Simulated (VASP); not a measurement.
# InS in VASP: convergence with ENCUT

Input of the first run (ENCUT 200 eV); the others differ in this setting and in those tied to it:

The input INCAR:

```
SYSTEM = InS
  PREC = Accurate
  ENCUT = 200
  EDIFF = 1E-7
  ISMEAR = 0
  SIGMA = 0.02
  LREAL = .FALSE.
  LASPH = .TRUE.
  NELM = 100
  ALGO = Fast
  ISIF = 2
  LWAVE = .FALSE.
  LCHARG = .FALSE.
  GGA = CA
  NBANDS = 28
```

The input KPOINTS:

```
regular mesh
0
G
  5 3 5
  0 0 0
```

POSCAR

```
InS
1.0
    4.4430000000      0.0000000000      0.0000000000
    0.0000000000     10.6420000000      0.0000000000
    0.0000000000      0.0000000000      3.9400000000
In S
4 4
Direct
    0.3709900000      0.6221060000      0.4996950000
    0.6241980000      0.3790690000      0.4970760000
    0.8738650000      0.8774420000      0.0028630000
    0.1272660000      0.1214530000     -0.0021930000
    0.5082460000      0.8558690000      0.4966810000
    0.4984800000      0.1438360000      0.5009340000
    0.0043070000      0.6449810000     -0.0004540000
    0.9952810000      0.3532740000     -0.0033470000
```

Potentials or basis: VASP PAW LDA potentials, release 64 (In, S).

Run with:

```bash
$ cat potpaw_LDA.64/In/POTCAR potpaw_LDA.64/S/POTCAR > POTCAR
$ mpirun -np 1 vasp_std > vasp.out
```

The cell isn't the ideal one: atoms moved at random, drawn with an rms of 0.02 Å.

Hardware: 1 thread of Intel(R) Xeon(R) Platinum 8259CL CPU @ 2.50GHz (Skylake/Cascade Lake) (shared host).

| ENCUT | energy less the tightest run, at zero smearing (meV/atom) | largest force (eV/Å) | gap on the mesh (eV) | SCF cycles | CPU time (s) | peak memory (GiB) |
| --- | --- | --- | --- | --- | --- | --- |
| 200 eV | 9.74 | 0.467 | 0.515 | 16 | 41 | 0.15 |
| 250 eV | 3.73 | 0.493 | 0.518 | 16 | 52 | 0.18 |
| 300 eV | 1.01 | 0.480 | 0.519 | 16 | 79 | 0.2 |
| 350 eV | 0.26 | 0.481 | 0.519 | 16 | 95 | 0.23 |
| 400 eV | 0.21 | 0.481 | 0.519 | 16 | 140 | 0.26 |
| 450 eV | 0.23 | 0.481 | 0.519 | 16 | 140 | 0.28 |
| 500 eV | 0.19 | 0.481 | 0.519 | 16 | 170 | 0.29 |
| 600 eV | 0.04 | 0.481 | 0.519 | 16 | 220 | 0.37 |
| 800 eV | 0.00 | 0.481 | 0.519 | 17 | 410 | 0.49 |

Against the tightest run, the energy stays within 1 meV/atom from 350 eV on; the largest force stays within 0.005 eV/Å from 300 eV on; the gap on the mesh stays within 0.01 eV from 200 eV on. The tightest run that finished is the yardstick and may itself not be fully converged.

Caveat, for the tightest run too: spin-orbit coupling is left out, which moves the levels of the heavy elements; an odd mesh through Γ misses points on the zone boundary, where band edges often lie; the cell's inner coordinates are idealised or old, which leaves forces on the atoms.
